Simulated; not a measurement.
The system is Cd.

```
Cd
1.0
     2.97887    0.00000    0.00000
    -1.48944    2.57978    0.00000
     0.00000    0.00000    5.61765
Cd
2
Direct
  0.66667 0.33333 0.75000
  0.33333 0.66667 0.25000
```

Program: an electronic-structure code. Alike in all runs: task band structure; potentials or basis all-electron LAPW, scalar-relativistic; no spin polarisation; cell as given; k mesh 10 × 10 × 5; cutoff (eV) 224; smearing fermi-dirac 0.05 eV; basis error allowed 0.001 eV/atom.

**Question.** Order these runs on this cell by their pressure, lowest first.
A. level PBE
B. level LDA
C. level PBEsol
D. level r2SCAN

**Answer.** B (-4.4 GPa), C (-1.6 GPa), D (0.5 GPa), A (2.9 GPa).

Cost: 4 timed runs behind this (inputs of 2 atoms) took 13 to 16 s of wall time each, on one thread of Arm Neoverse V2. The hosts were shared with other jobs. The program was a development build.
